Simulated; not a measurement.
BaMg2Sb2, space group P-3m1: an equation of state with a fit, run with an electronic-structure code, Python API.

`bamg2sb2.py`:
```python
"""Energy against volume for BaMg2Sb2, with a fit."""

import dft
from ase.eos import EquationOfState
from ase.units import GPa
import numpy as np

SETTINGS = {
    "filling": "cold",
    "smearing_width": 0.02,
    "functional": "pbesol",
    "cutoff": 500,
    "kgrid": (6, 6, 4),
}

VECTORS = np.array([
    [4.77, 0.0, 0.0],
    [-2.385, 4.130941, 0.0],
    [0.0, 0.0, 8.1],
])
SITES = [
    ("Ba", (0.0, 0.0, 0.0)),
    ("Mg", (1 / 3, 2 / 3, 0.6247)),
    ("Mg", (2 / 3, 1 / 3, 0.3753)),
    ("Sb", (1 / 3, 2 / 3, 0.268)),
    ("Sb", (2 / 3, 1 / 3, 0.732)),
]


def make_crystal(cell):
    crystal = dft.Crystal(lattice=dft.Lattice.of(cell))
    for symbol, position in SITES:
        crystal = crystal.atom(symbol, position)
    return crystal


def main() -> None:
    # scale the volume, keep shape and fractions
    volumes, energies, pressures = [], [], []
    for scale in np.linspace(0.95, 1.07, 5):
        cell = VECTORS * scale ** (1 / 3)
        base = make_crystal(cell).calculation()
        base = base.occupations(SETTINGS["filling"], width=SETTINGS["smearing_width"]).functional(SETTINGS["functional"])
        base = base.pseudopotentials("paw").basis(SETTINGS["cutoff"])
        base = base.kpoints(*SETTINGS["kgrid"])
        base = base.stress()
        data = base.run(threads=1, backend="cpu").report
        volumes.append(abs(np.linalg.det(cell)) / len(SITES))
        energies.append(data["free_energy_ev"] / len(SITES))
        pressures.append(np.trace(data["stress_gpa"]) / 3)
        print(f"V = {volumes[-1]:8.4f} A^3/atom  F = {energies[-1]:.5f} eV/atom  P = {pressures[-1]:8.3f} GPa")

    eos = EquationOfState(volumes, energies, eos="murnaghan")
    v0, e0, bulk = eos.fit()
    print(f"V0 = {v0:.4f} A^3/atom, E0 = {e0:.5f} eV/atom, B = {bulk / GPa:.1f} GPa")


if __name__ == "__main__":
    main()
```

From its runs, with one value withheld:

| V (Å³/atom) | F less the lowest row shown (meV/atom) |
| --- | --- |
| 30.325 | ? |
| 31.283 | 0.00 |
| 32.241 | 0.71 |
| 33.198 | 8.08 |
| 34.156 | 21.14 |

What is the missing energy at 30.325 Å³ an atom?

A third-order Birch-Murnaghan fit, E = E0 + (9 V0 B0 / 16) [(t - 1)³ B' + (t - 1)² (6 - 4t)] with t = (V0/V)^(2/3), through the 4 rows shown gives V0 = 31.662 Å³, B0 = 40.5 GPa, B' = 4.25 and E0 = -0.59 meV. At V = 30.325 Å³, t = 1.02918, and the fit extrapolates to 7.10 meV. The run gave 7.09 meV, a miss of 0.01 meV.

What to keep in mind:
- Shape and fractional positions are held along the curve, so the bulk modulus is an upper value where they are free to relax.
- Pressure is positive in compression.
- The starting cell is as deposited in a crystallographic database; the results hold for this polymorph, which needn't be the stable one.
- Finished in 48 s on 1 thread of Arm Neoverse V1 (shared host), peak memory 0.58 GiB.
